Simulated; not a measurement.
**Si3N4 with vanadium replacing Si: gradients before and after relaxing the atoms**

Start: a supercell of Si3N4 (space group P6_3) built from a COD entry, with all atoms left at the host's positions.

```yaml
crystal:
  lattice:
    - [7.59500, 0.00000, 0.00000]
    - [-3.79750, 6.57746, 0.00000]
    - [0.00000, 0.00000, 8.70690]
  atoms:
    - { symbol: V, position: [0.76870, 0.17440, 0.08333] }
    - { symbol: Si, position: [0.76870, 0.17440, 0.41667] }
    - { symbol: Si, position: [0.76870, 0.17440, 0.75000] }
    - { symbol: Si, position: [0.59430, 0.76870, 0.25000] }
    - { symbol: Si, position: [0.59430, 0.76870, 0.58333] }
    - { symbol: Si, position: [0.59430, 0.76870, 0.91667] }
    - { symbol: Si, position: [0.82560, 0.59430, 0.08333] }
    - { symbol: Si, position: [0.82560, 0.59430, 0.41667] }
    - { symbol: Si, position: [0.82560, 0.59430, 0.75000] }
    - { symbol: Si, position: [0.23130, 0.82560, 0.25000] }
    - { symbol: Si, position: [0.23130, 0.82560, 0.58333] }
    - { symbol: Si, position: [0.23130, 0.82560, 0.91667] }
    - { symbol: Si, position: [0.40570, 0.23130, 0.08333] }
    - { symbol: Si, position: [0.40570, 0.23130, 0.41667] }
    - { symbol: Si, position: [0.40570, 0.23130, 0.75000] }
    - { symbol: Si, position: [0.17440, 0.40570, 0.25000] }
    - { symbol: Si, position: [0.17440, 0.40570, 0.58333] }
    - { symbol: Si, position: [0.17440, 0.40570, 0.91667] }
    - { symbol: N, position: [0.02970, 0.32950, 0.08833] }
    - { symbol: N, position: [0.02970, 0.32950, 0.42167] }
    - { symbol: N, position: [0.02970, 0.32950, 0.75500] }
    - { symbol: N, position: [0.70020, 0.02970, 0.25500] }
    - { symbol: N, position: [0.70020, 0.02970, 0.58833] }
    - { symbol: N, position: [0.70020, 0.02970, 0.92167] }
    - { symbol: N, position: [0.67050, 0.70020, 0.08833] }
    - { symbol: N, position: [0.67050, 0.70020, 0.42167] }
    - { symbol: N, position: [0.67050, 0.70020, 0.75500] }
    - { symbol: N, position: [0.97030, 0.67050, 0.25500] }
    - { symbol: N, position: [0.97030, 0.67050, 0.58833] }
    - { symbol: N, position: [0.97030, 0.67050, 0.92167] }
    - { symbol: N, position: [0.29980, 0.97030, 0.08833] }
    - { symbol: N, position: [0.29980, 0.97030, 0.42167] }
    - { symbol: N, position: [0.29980, 0.97030, 0.75500] }
    - { symbol: N, position: [0.32950, 0.29980, 0.25500] }
    - { symbol: N, position: [0.32950, 0.29980, 0.58833] }
    - { symbol: N, position: [0.32950, 0.29980, 0.92167] }
    - { symbol: N, position: [0.33333, 0.66667, 0.07813] }
    - { symbol: N, position: [0.33333, 0.66667, 0.41147] }
    - { symbol: N, position: [0.33333, 0.66667, 0.74480] }
    - { symbol: N, position: [0.66667, 0.33333, 0.24480] }
    - { symbol: N, position: [0.66667, 0.33333, 0.57813] }
    - { symbol: N, position: [0.66667, 0.33333, 0.91147] }
```

Atom numbers follow the list; atoms alike are taken as one site, whose name carries the number of the first.

The numbers come from a DFT calculation (PBE, plane waves and PAW, scalar-relativistic, 420 eV cutoff, Γ-centred 3×3×2 k-points, Fermi–Dirac smearing 0.01 eV, cell charge +1).

The largest force at the start is 4.5 eV/Å. Relaxing the ions at fixed cell moves them by 1.195 Å at most (atom 41, N) and 0.486 Å rms.

```json
{"site": "V", "atom": "1", "moved (Å)": "0.229", "first shell before": "3 N at 1.70–1.77 Å", "first shell after": "4 N at 1.79–1.80 Å", "V_zz before (10²¹ V/m²)": "7.45", "η before": "0.82"}
{"site": "Si2", "atom": "2", "moved (Å)": "0.259", "first shell before": "3 N at 1.70–1.77 Å", "first shell after": "4 N at 1.71–1.73 Å", "V_zz before (10²¹ V/m²)": "5.43", "η before": "0.32"}
{"site": "Si4", "atom": "4", "moved (Å)": "0.246", "first shell before": "3 N at 1.70–1.77 Å", "first shell after": "4 N at 1.72–1.75 Å", "V_zz before (10²¹ V/m²)": "5.81", "η before": "0.50"}
{"site": "Si5", "atom": "5", "moved (Å)": "0.220", "first shell before": "3 N at 1.70–1.77 Å", "first shell after": "4 N at 1.72–1.73 Å", "V_zz before (10²¹ V/m²)": "5.94", "η before": "0.42"}
{"site": "Si6", "atom": "6", "moved (Å)": "0.209", "first shell before": "3 N at 1.70–1.77 Å", "first shell after": "4 N at 1.72–1.75 Å", "V_zz before (10²¹ V/m²)": "5.78", "η before": "0.45"}
{"site": "Si11", "atom": "11", "moved (Å)": "0.220", "first shell before": "3 N at 1.70–1.77 Å", "first shell after": "4 N at 1.73 Å", "V_zz before (10²¹ V/m²)": "6.02", "η before": "0.41"}
{"site": "Si16", "atom": "16", "moved (Å)": "0.250", "first shell before": "3 N at 1.70–1.77 Å", "first shell after": "4 N at 1.72–1.76 Å", "V_zz before (10²¹ V/m²)": "5.57", "η before": "0.22"}
{"site": "Si17", "atom": "17", "moved (Å)": "0.220", "first shell before": "3 N at 1.70–1.77 Å", "first shell after": "4 N at 1.72–1.73 Å", "V_zz before (10²¹ V/m²)": "5.96", "η before": "0.42"}
{"site": "N19", "atom": "19", "moved (Å)": "0.176", "first shell before": "2 Si at 1.70–1.77 Å, 1 V at 1.73 Å", "first shell after": "2 Si at 1.76 Å, 1 V at 1.80 Å", "V_zz before (10²¹ V/m²)": "2.00", "η before": "0.83"}
{"site": "N21", "atom": "21", "moved (Å)": "0.170", "first shell before": "3 Si at 1.70–1.77 Å", "first shell after": "3 Si at 1.72–1.73 Å", "V_zz before (10²¹ V/m²)": "-4.60", "η before": "0.34"}
{"site": "N24", "atom": "24", "moved (Å)": "0.108", "first shell before": "1 V at 1.70 Å, 2 Si at 1.73–1.77 Å", "first shell after": "2 Si at 1.73–1.75 Å, 1 V at 1.79 Å", "V_zz before (10²¹ V/m²)": "2.09", "η before": "0.74"}
{"site": "N37", "atom": "37", "moved (Å)": "1.184", "first shell before": "6 Si at 2.23–2.29 Å", "first shell after": "3 Si at 1.72–1.73 Å", "V_zz before (10²¹ V/m²)": "4.10", "η before": "0.53"}
{"site": "N38", "atom": "38", "moved (Å)": "1.190", "first shell before": "6 Si at 2.23–2.29 Å", "first shell after": "3 Si at 1.72–1.73 Å", "V_zz before (10²¹ V/m²)": "4.50", "η before": "0.26"}
{"site": "N39", "atom": "39", "moved (Å)": "1.187", "first shell before": "6 Si at 2.23–2.29 Å", "first shell after": "3 Si at 1.72–1.73 Å", "V_zz before (10²¹ V/m²)": "4.50", "η before": "0.24"}
{"site": "N41", "atom": "41", "moved (Å)": "1.195", "first shell before": "6 Si at 2.23–2.29 Å", "first shell after": "3 Si at 1.72–1.73 Å", "V_zz before (10²¹ V/m²)": "4.91", "η before": "0.04"}
{"site": "N42", "atom": "42", "moved (Å)": "1.178", "first shell before": "5 Si at 2.23–2.29 Å, 1 V at 2.29 Å", "first shell after": "3 Si at 1.72–1.73 Å", "V_zz before (10²¹ V/m²)": "4.20", "η before": "0.34"}
```

(1) How do the gradients change?

Results:

(1) 

| site | atom | V_zz after | η after | change of V_zz |
| --- | --- | --- | --- | --- |
| V | 1 | 4.49 | 0.42 | – |
| Si2 | 2 | -1.58 | 0.81 | -7.01 |
| Si4 | 4 | 2.56 | 0.30 | – |
| Si5 | 5 | 1.03 | 0.64 | – |
| Si6 | 6 | 2.54 | 0.30 | – |
| Si11 | 11 | 0.94 | 0.47 | – |
| Si16 | 16 | 1.86 | 0.59 | – |
| Si17 | 17 | -0.91 | 0.99 | -6.87 |
| N19 | 19 | 1.41 | 0.53 | -0.59 |
| N21 | 21 | -4.88 | 0.04 | -0.28 |
| N24 | 24 | -1.94 | 0.91 | – |
| N37 | 37 | -4.79 | 0.02 | -8.89 |
| N38 | 38 | -4.79 | 0.02 | -9.29 |
| N39 | 39 | -4.68 | 0.02 | -9.18 |
| N41 | 41 | -4.47 | 0.04 | -9.38 |
| N42 | 42 | -4.47 | 0.04 | -8.67 |

The largest change of V_zz along a kept axis is on N41, from 4.91 to -4.47. In per cent, |V_zz| changes by -30 to +6 on N (all sites that start above 0.5, bar those whose gradient vanishes or changes sign or whose main axis turns by over 40°). Where |V_zz| stays above 0.1 and the axes keep their order, η moves most on Si17, from 0.42 to 0.99. On N19, Si3, N23 (not all in the table) V_xx and V_yy change places (or their axes turn by over 50°), so the two values of η hide a larger change. V_zz changes sign on Si17 (same axis), Si2 (axis turned by 23°), N41 (same axis), N38 (same axis), N39 (same axis), N42 (same axis), N37 (same axis), Si3 (axis turned by 32°) and 1 more site (not all in the table). On V, Si11, Si5, Si4, Si6, Si16, N24, Si9 and 9 more sites (not all in the table) the largest principal value lies along another axis in the second run, so the two V_zz can't be compared directly. The table leaves out 26 of the 42 sites, with |V_zz| up to 6.06; their tensors move by 6.62 at most along any direction. The statements above cover all sites. The host's own positions weren't relaxed first, so part of the change far from the defect can be the host's relaxation.

The defect repeats with the cell of 42 atoms, so it feels its images: sites between two images don't show the values beside a lone defect, and zeros or small values of η there can come from the images' arrangement. N and Si carry a gradient in the pure host already, so the values there aren't the defect's effect alone. A uniform background compensates the cell's charge.
Before: Forces reach 2.5 eV/Å even beyond 5.5 Å from the defect, so the host's positions may themselves be off equilibrium. The neighbours have not yet relaxed around the defect (largest force 4.5 eV/Å), so the values at and beside it are those of a strained start, not of the defect in a real crystal.
After: The cell keeps the host's lattice, where the PBE pressure is 10 GPa (in a charged cell this depends on the convention for the mean potential).

Timing: of two timed runs behind this (inputs of 42 atoms), the shorter took 84 s of wall time and the longer 8.3 min, on one thread of Intel Xeon Platinum 8488C (Sapphire Rapids). Launch command: `dft run input.yaml --threads 1 --pin off --max-ram 3072MiB --backend cpu --events-out ev --progress --plain --runs-dir out`. The machines were shared, and the program was a development build.
